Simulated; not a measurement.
TaS2: equation of state with RPBE+D3(BJ)

The system is TaS2.

```xyz
6
Lattice="3.3385 0.0000 0.0000 -1.6693 2.8912 0.0000 0.0000 0.0000 12.5511" Properties=species:S:1:pos:R:3 pbc="T T T"
Ta    0.0000    0.0000    9.4133
Ta    0.0000    0.0000    3.1378
S     0.0000    1.9275    4.6874
S     1.6693    0.9637   10.9630
S     1.6693    0.9637    7.8637
S     0.0000    1.9275    1.5881
```

The cell is a database's computed one.

| Property | Result |
| --- | --- |
| Program | unnamed code |
| Task | equation of state |
| Functional | RPBE |
| Dispersion | D3(BJ) |
| Potentials or basis | built-in PAW |
| Cutoff | 420 eV |
| Density cutoff | 1680 eV |
| k mesh | 9 × 9 × 3 |
| Occupations | fermi-dirac, width 0.05 eV |
| Spin | no spin polarisation |

```
Equilibrium volume                        : 18.33 Å³/atom (rough: see the caveat)
Bulk modulus at fixed shape and positions : 160 GPa (rough)
```

Energy against volume, from the lowest point:
```
volume (Å³/atom)  energy (meV/atom)
          18.980               0.00
          19.384              16.63
          19.788              39.88
          20.191              69.05
          20.595             103.50
          20.999             142.68
          21.403             186.06
```

All runs of the series together: 21 s on 2 threads of Arm Neoverse V2 (shared host).

Caveat: the potentials were made for another functional, which shifts forces and pressure; the minimum lies near or beyond the end of the volumes run; the cell was scaled at fixed shape and fractional positions, which overstates the stiffness of a crystal with free parameters, most of all of layers and chains. The run has no spin-orbit coupling, so splittings on Ta are missing.
